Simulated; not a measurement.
**Elastic constants of ZrB at 8 GPa (stress–strain coefficients): input and output**

Computed with an electronic-structure code, DFT PBE, scalar-relativistic, plane waves, PAW.

Launched with:
```bash
dft run input.yaml --threads 1 --pin off --max-ram 3072MiB --backend cpu --events-out ev --progress --plain --runs-dir out
```

Input (bare energies are in eV):
```yaml
crystal:
  lattice:
    - [0.0, 2.4159271936, 2.4159271936]
    - [2.4159271936, 0.0, 2.4159271936]
    - [2.4159271936, 2.4159271936, 0.0]
  atoms:
    - { symbol: Zr, position: [0.0, 0.0, 0.0] }
    - { symbol: B, position: [0.5, 0.5, 0.5] }
basis:
  ecutwfc: 420
kpoints:
  mp_grid: { grid: [16, 16, 16] }
hamiltonian:
  xc: pbe
scf:
  occupations: { method: fermi_dirac, width: 0.15 }
output:
  forces: true
  stress: true
  eigenvalues: true
elastic:
  mode: relaxed_ion
  amplitude: 0.005
```

From the output:
```
--- Elastic constants: 2 strain directions × 4 members + reference (group order 48) ---
  dense FFT box of the reference and of every strained cell: 24×24×24
  strains applied: 11, 23; error gains: componentwise 1.00 (the most a stress slope's error grows in a printed constant), spectral 1.73 (1 for all six strains in a standard setting)
  C = ∂σ_k/∂η_j (tension-positive GPa; Voigt order 11 22 33 23 13 12):
       418.494     75.041     75.041      0.000      0.000     -0.000
        75.041    418.494     75.041      0.000     -0.000     -0.000
        75.041     75.041    418.494     -0.000     -0.000      0.000
        -0.000      0.000      0.000     55.411     -0.000      0.000
         0.000     -0.000      0.000     -0.000     55.411      0.000
        -0.000      0.000     -0.000     -0.000     -0.000     55.411
  reference stress σ⁰ (GPa):     -8.000     -8.000     -8.000      0.000      0.000      0.000
  C* (energy form; C + prestress term) asymmetry max|C*_kj − C*_jk| = 4.263e-14 GPa — a small one proves nothing (zero by symmetry where the batch's group is 432, −43m or m−3m); a large one is finite-difference/SCF noise where every solve ...
  moduli (Voigt/Reuss/Hill, GPa): K = 189.53/189.53/189.53   G = 101.94/76.00/88.97   E = 230.79   ν = 0.297
  mechanically stable: yes (min eigenvalue of sym C = 55.41 GPa)
  strain η (Voigt 11):  stress-route row diagonal C_11 = 418.49 GPa, energy-path curvature d²(F+E_count+ΔE)/dδ²/Ω₀ = 418.49 GPa
    cells at ±δ against ±2δ: C11 418.54 and 418.66 GPa, apart by 0.03 % of the column's largest entry
         δ    σ_11 (GPa) F (eV) n_scf n_hpsi n_pw
    -1.000e-2     -12.3597       -4340.5298542       7   78551    560   relax 0 steps, max|allowed force component| 7.40e-32 eV/Å
    -5.000e-3     -10.1361       -4340.5397496       4   63762    564   relax 0 steps, max|allowed force component| 4.68e-31 eV/Å
     5.000e-3      -5.9507       -4340.5538592       4   62261    568   relax 0 steps, max|allowed force component| 1.77e-30 eV/Å
     1.000e-2      -3.9865       -4340.5582270       6   69624    568   relax 0 steps, max|allowed force component| 1.97e-30 eV/Å
  strain η (Voigt 23):  stress-route row diagonal C_44 = 55.41 GPa, energy-path curvature d²(F+E_count+ΔE)/dδ²/Ω₀ = 59.42 GPa
    cells at ±δ against ±2δ: C44 55.40 and 55.35 GPa, apart by 0.08 % of the column's largest entry
         δ    σ_23 (GPa) F (eV) n_scf n_hpsi n_pw
    -1.000e-2      -0.5535       -4340.5472007       7  134196    568   relax 0 steps, max|allowed force component| 4.73e-30 eV/Å
    -5.000e-3      -0.2770       -4340.5475938       3  109024    568   relax 0 steps, max|allowed force component| 1.18e-30 eV/Å
     5.000e-3       0.2770       -4340.5475938       3  106762    568   relax 0 steps, max|allowed force component| 1.18e-30 eV/Å
     1.000e-2       0.5535       -4340.5472007       5  113069    568   relax 0 steps, max|allowed force component| 3.55e-30 eV/Å
```

The run took 52 s on 1 thread of Arm Neoverse V2, with other jobs on the host, peak memory 0.51 GiB.

In a metal, frequencies and elastic constants depend on the k mesh and the smearing, soft modes and shear constants most. Other phases may be more stable at this pressure.